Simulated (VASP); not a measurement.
ScS: single point with PBEsol

ScS:

```xyz
2
Lattice="0.0000 2.5753 2.5753 2.5753 0.0000 2.5753 2.5753 2.5753 0.0000" Properties=species:S:1:pos:R:3 pbc="T T T"
Sc    2.5753    2.5753    2.5753
S     0.0000    0.0000    0.0000
```

The cell isn't the ideal one: cell and atoms relaxed tightly for response.

| Property | Result |
| --- | --- |
| Program | VASP 6.6.1 |
| Task | single point |
| Functional | PBEsol |
| Potentials or basis | VASP PAW PBE potentials, release 64 (Sc_sv, S) |
| Cutoff | 520 eV |
| k mesh | 14 × 14 × 14 |
| Occupations | fermi-dirac, width 0.15 eV |
| Spin | no spin polarisation |

- Pressure: 0.4 GPa
- Band gap on the k mesh: none (metal or under the smearing width)

Levels at points of the mesh, in eV from the Fermi level:
```tsv
k point	band 5	band 6	band 7	band 8	band 9	band 10	band 11	band 12
(0.00, 0.00, 0.00)	-15.61	-2.92	-2.92	-2.92	-0.33	-0.33	-0.33	0.20
(0.50, 0.00, 0.00)	-14.11	-7.60	-5.02	-5.02	1.83	1.83	2.10	2.34
(0.50, 0.50, 0.00)	-14.42	-6.42	-4.20	-4.20	-2.29	1.10	2.39	2.39
```

It took 38 s on 1 thread of Intel(R) Xeon(R) Platinum 8488C (Sapphire Rapids), on a shared host, peak memory 0.19 GiB.

Caveat: the PAW data sets were made with another functional, which shifts forces and pressure a little.
